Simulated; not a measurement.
## Sr3Ti2O7: Quadrupolar parameters

The cell is an entry of the Crystallography Open Database (COD), ions relaxed with PBE at fixed cell.

```
Sr Ti O
1.0
    -1.94950    1.94950   10.20000
     1.94950   -1.94950   10.20000
     1.94950    1.94950  -10.20000
Sr Ti O
3 2 7
Direct
  0.50000 0.50000 0.00000
  0.31530 0.31530 0.00000
  0.68470 0.68470 0.00000
  0.09785 0.09785 0.00000
  0.90215 0.90215 0.00000
  0.00000 0.00000 0.00000
  0.19418 0.19418 0.00000
  0.80582 0.80582 0.00000
  0.59633 0.09633 0.50000
  0.09633 0.59633 0.50000
  0.40367 0.90367 0.50000
  0.90367 0.40367 0.50000
```

Atoms are numbered from 1 in the order listed; like atoms form one site, named after its first atom.

Method: Kohn–Sham DFT, PBEsol, plane waves and PAW, scalar-relativistic, 420 eV cutoff, Γ-centred 11×11×11 k-points, Fermi–Dirac smearing 0.02 eV.

V_zz is the principal component of the electric field gradient with the largest magnitude, η = (V_xx − V_yy)/V_zz and C_Q = eQV_zz/h. ν_Q = 3|C_Q|/[2I(2I − 1)].

Sr-87: I = 9/2, Q = 305.0 mb; Ti-47: I = 5/2, Q = 302.0 mb; O-17: I = 5/2, Q = -25.58 mb. Q values from Pyykkö, Mol. Phys. 116, 1328 (2018).

```
site  atoms (order as listed)                                           first shell  C_Q (MHz)     η  ν_Q (MHz)
 Sr1                        1                                   12 O at 2.76–2.77 Å       10.1  0.00      0.419
 Sr2                     2, 3                                    9 O at 2.47–2.76 Å      -33.4  0.00       1.39
  Ti                     4, 5                                    6 O at 1.95–2.00 Å      0.326  0.00      0.049
  O6                        6       2 Ti at 2.00 Å, angle 180°; also 4 Sr at 2.76 Å     -0.850  0.00      0.127
  O7                     7, 8              1 Ti at 1.97 Å; also 5 Sr at 2.47–2.76 Å      0.463  0.00      0.069
  O9            9, 10, 11, 12  2 Ti at 1.95 Å, angle 178°; also 4 Sr at 2.66–2.77 Å     -0.633  0.61      0.095
```

An axis of threefold or higher order runs through Sr1, Sr2, Ti, O6 and O7, so V_zz lies along it and η is zero. At O9 V_zz points along the line of its two bonds (within 1°).

Without spin–orbit coupling (the program notes it for Sr) the gradients can shift by some per cent, and by up to a factor of two, as the program warns.

The run took 31 s of wall time (2 min of CPU time) and 1.1 GiB at its peak, on 4 threads of Arm Neoverse V1 (aarch64; 8 cores open to the job, memory cap 8.0 GiB, no GPU), a shared host with a load of 0.7 a core.
